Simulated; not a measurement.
The system is BN.

```
CELL_PARAMETERS angstrom
2.50804 0.00000 0.00000
-1.24671 2.17623 0.00000
-0.63067 -1.08812 3.02254
ATOMIC_POSITIONS crystal
N 0.66851 0.33238 0.98500
B 0.97964 0.98350 0.00181
```

The cell comes from a database or a generator and needn't be the stable form of this composition.

* Program: an electronic-structure code
* Task: relaxation of cell and atoms
* Functional: HSE06
* Potentials or basis: built-in PAW
* Cutoff: 420 eV (not typed: the program's choice for these potentials)
* k mesh: 7 × 7 × 5
* Occupations: fermi-dirac, width 0.05 eV
* Spin: no spin polarisation

At the start: volume 8.25 Å³/atom.

Q: Where does the relaxation end?

A: It ends after 30 steps and the volume is 10.91 Å³/atom (+32.3 %); space group Fmm2 (No. 42, to 0.05 Å).

Step by step:
```tsv
step	energy change (eV)	largest force (eV/Å)	volume (Å³)
1	0.0000	2.8121	16.50
2	-0.1055	1.7631	17.23
3	-0.1557	0.0922	17.79
4	-0.1571	0.0505	18.12
5	-0.1575	0.0005	18.05
6	-0.1734	0.0007	18.05
7	-0.1782	0.0004	18.66
8	-0.1779	0.0011	19.30
9	-0.1777	0.0008	19.36
10	-0.1865	0.0005	19.36
11	-0.1868	0.0034	19.85
12	-0.1840	0.0030	20.56
13	-0.1858	0.0017	20.23
14	-0.1858	0.0017	20.23
15	-0.1900	0.0017	20.23
16	-0.1895	0.0020	20.61
17	-0.1888	0.0013	20.83
18	-0.1888	0.0013	20.83
19	-0.1912	0.0013	20.83
20	-0.1905	0.0004	21.14
21	-0.1902	0.0002	21.24
22	-0.1917	0.0002	21.24
23	-0.1911	0.0005	21.46
24	-0.1910	0.0004	21.51
25	-0.1919	0.0004	21.51
26	-0.1914	0.0005	21.68
27	-0.1913	0.0002	21.71
28	-0.1919	0.0002	21.71
29	-0.1916	0.0012	21.83
30	-0.1920	0.0012	21.83
```

Final structure:
```cif
data_structure
_symmetry_space_group_name_H-M 'P 1'
_symmetry_Int_Tables_number 1
_cell_length_a 2.4952
_cell_length_b 2.4952
_cell_length_c 4.2356
_cell_angle_alpha 98.411
_cell_angle_beta 98.530
_cell_angle_gamma 119.991
_cell_volume 21.83
loop_
_atom_site_label
_atom_site_type_symbol
_atom_site_fract_x
_atom_site_fract_y
_atom_site_fract_z
_atom_site_occupancy
N1 N 0.65739 0.32462 0.99339 1
B1 B 0.99076 0.99127 0.99341 1
```

Caveat: the k mesh is coarse (spacing up to 0.44 Å⁻¹), so the values aren't converged, least of all with exact exchange; the volume moved by over 15 %; the plane-wave basis is chosen anew once the cell has moved, so the energies of steps on either side of that aren't comparable; the pressure holds a Pulay correction of +0.4 GPa for the finite cutoff; the PAW data sets come from PBE, with cores solved anew for the run's functional, which leaves a small shift of forces and pressure.

A run of the HSE06 cell relaxation behind this (2 atoms in its input) took 16 min of wall time on 2 threads of Intel Xeon at 2.7 GHz, with a peak memory of 0.99 GiB. Launch command: `dft run input.yaml --threads 2 --pin off --max-ram 5632MiB --backend cpu --events-out ev --progress --plain --runs-dir out`. The host was shared, so the time is rough. The program was a development build.
